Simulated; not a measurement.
Crystal: NaLaS2.

```
La S Na
1.0
     2.10852    1.21736    6.61716
    -2.10852    1.21736    6.61716
     0.00000   -2.43471    6.61716
La S Na
1 2 1
Direct
  0.00000 0.00000 0.00000
  0.25437 0.25437 0.25437
  0.74563 0.74563 0.74563
  0.50000 0.50000 0.50000
```

The cell comes from a database or a generator and needn't be the stable form of this composition.

* Program: an electronic-structure code
* Task: single point
* Functional: PBE
* Potentials or basis: built-in PAW
* Cutoff: 420 eV (not typed: the program's choice for these potentials)
* k mesh: 7 × 7 × 7
* Occupations: fermi-dirac, width 0.05 eV
* Spin: no spin polarisation

On this cell: pressure 0.4 GPa; largest force 0.057 eV/Å; band gap on the k mesh 2.61 eV, indirect (least direct gap 2.99 eV).

The same run follows on a disturbed copy (atoms moved at random, drawn with an rms of 0.05 Å):

```xyz
4
Lattice="2.1085 1.2174 6.6172 -2.1085 1.2174 6.6172 0.0000 -2.4347 6.6172" Properties=species:S:1:pos:R:3 pbc="T T T"
La   -0.0296   -0.0071    0.0073
S     0.0249   -0.0143    5.0118
S    -0.0232    0.0621   14.7516
Na   -0.0368    0.0030    9.9405
```

Problem. What changes?

Solution. The energy moves by +5.5 meV/atom; pressure 0.7 GPa; largest force 0.396 eV/Å; band gap on the k mesh 2.58 eV, indirect (least direct gap 2.95 eV).

Forces on the atoms (eV/Å):
```
La   0.096  0.175 -0.342
S   -0.162  0.087  0.174
S    0.025 -0.268  0.178
Na   0.041  0.006 -0.009
```

Stress tensor (GPa, compression positive):
```
 0.32  0.14  0.29
 0.14  1.08 -0.64
 0.29 -0.64  0.57
```

Caveats: odd divisions of the mesh miss points on the zone boundary, where band edges often lie, so the gap on the mesh can be too wide; spin-orbit coupling is left out, which moves the levels of the heavy elements.

A k mesh can miss the band edges.

Cost: of two timed runs behind this (PBE single point; inputs of 4 atoms), the shorter took 2 s of wall time and the longer 12 s, on 2 threads of Arm Neoverse V2. Launch command: `dft run input.yaml --threads 2 --pin off --max-ram 5120MiB --backend cpu --events-out ev --progress --plain --runs-dir out`. The hosts were shared, so the times are rough. The program was a development build.
